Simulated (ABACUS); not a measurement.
The system is HgS.

```
Hg S
1.0
     0.00000    2.92585    2.92585
     2.92585    0.00000    2.92585
     2.92585    2.92585    0.00000
Hg S
1 1
Direct
  0.00000 0.00000 0.00000
  0.75000 0.75000 0.75000
```

Measurements of this composition are mostly on another form, of space group No. 152.

| Property | Result |
| --- | --- |
| Program | ABACUS 3.10.1 |
| Task | single point |
| Functional | PBE |
| Potentials or basis | PseudoDojo NC SR 0.4.1 PBE standard |
| Cutoff | 898 eV |
| Density cutoff | 3592 eV |
| Basis | plane waves |
| k mesh | 8 × 8 × 8 |
| Occupations | fermi-dirac, width 0.05 eV |
| Spin | no spin polarisation |

On this cell: pressure 4.1 GPa; largest force zero by symmetry; band gap on the k mesh none (metal or under the smearing width).

The same run follows on a disturbed copy (atoms moved at random, drawn with an rms of 0.05 Å):

```
Hg S
1.0
     0.00000    2.92585    2.92585
     2.92585    0.00000    2.92585
     2.92585    2.92585    0.00000
Hg S
1 1
Direct
  0.00555 0.99934 0.99133
  0.74504 0.74647 0.76036
```

**Question.** What does the disturbed cell give?

**Answer.** The energy (extrapolated to zero smearing) moves by +3.3 meV/atom; pressure 4.2 GPa; largest force 0.189 eV/Å; band gap on the k mesh none (metal or under the smearing width).

Forces in eV/Å, atoms in the order of the input:
```
Hg   0.142  0.054 -0.113
S   -0.142 -0.054  0.113
```

Stress tensor (GPa, compression positive):
```
 4.19 -0.67  0.36
-0.67  4.25  0.84
 0.36  0.84  4.21
```

Timing: of two timed runs behind this (PBE single point; inputs of 2 atoms), the shorter took 8.4 s of wall time and the longer 50 s, on 4 MPI ranks of Intel Xeon 6975P-C (Granite Rapids). Launch command: `OMP_NUM_THREADS=1 mpirun -np 4 abacus > log`. The hosts were shared, so the times are rough.
